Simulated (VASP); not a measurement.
TaSeS:

```xyz
3
Lattice="3.4333 0.0000 0.0000 -1.7167 2.9733 0.0000 0.0000 0.0000 6.3999" Properties=species:S:1:pos:R:3 pbc="T T T"
Ta    0.0000    0.0000    0.0678
Se    1.7167    0.9911    4.7610
S     0.0000    1.9822    1.5712
```

The cell comes from a database or a generator and needn't be the stable form of this composition.

* Program: VASP 6.6.1
* Task: relaxation of cell and atoms
* Functional: SCAN
* Potentials or basis: VASP PAW PBE potentials, release 64 (Ta_pv, Se, S)
* Cutoff: 600 eV
* k mesh: 9 × 9 × 4
* Occupations: gaussian, width 0.05 eV
* Spin: no spin polarisation

At the start: pressure -3.3 GPa; volume 21.78 Å³/atom.

**Question.** Where does the relaxation end?

**Answer.** Over 23 steps the energy falls by 7.7 meV/atom and the volume is 21.35 Å³/atom (-2.0 %); space group P3m1 (No. 156, to 0.05 Å).

The path:
```csv
step,energy change (eV),largest force (eV/Å),pressure (GPa),volume (Å³)
1,0.0000,0.5751,-3.26,65.33
2,0.0525,1.0500,7.25,61.22
3,-0.0225,0.0516,0.10,63.83
4,-0.0225,0.0413,0.16,63.80
5,-0.0231,0.0151,0.06,63.95
6,-0.0232,0.0058,0.01,64.00
7,-0.0232,0.0051,0.02,64.00
8,-0.0232,0.0049,0.01,64.01
9,-0.0232,0.0071,-0.02,64.03
10,-0.0232,0.0077,-0.02,64.03
11,-0.0232,0.0086,-0.02,64.04
12,-0.0232,0.0122,-0.01,64.04
13,-0.0232,0.0230,0.00,64.06
14,-0.0232,0.0156,-0.02,64.05
15,-0.0232,0.0133,-0.02,64.05
16,-0.0232,0.0091,0.00,64.04
17,-0.0232,0.0043,0.04,64.03
18,-0.0232,0.0056,0.04,64.03
19,-0.0232,0.0018,0.04,64.05
20,-0.0232,0.0190,0.02,64.08
21,-0.0232,0.0104,-0.01,64.06
22,-0.0232,0.0056,0.00,64.05
23,-0.0232,0.0042,0.01,64.05
```

Final structure:
```
CELL_PARAMETERS angstrom
3.42089 0.00000 0.00000
-1.71045 2.96258 0.00000
0.00000 0.00000 6.32012
ATOMIC_POSITIONS crystal
Ta 0.00000 0.00000 0.01062
Se 0.66667 0.33333 0.74598
S 0.33333 0.66667 0.24340
```

Caveat: the PAW data sets were made with another functional, which shifts forces and pressure a little.

The SCAN cell relaxation behind this (3 atoms in its input) took 19 min of wall time on one MPI rank of Intel Xeon Platinum 8488C (Sapphire Rapids). Command: `mpirun -np 1 vasp_std > vasp.out`. The host was shared with other jobs.
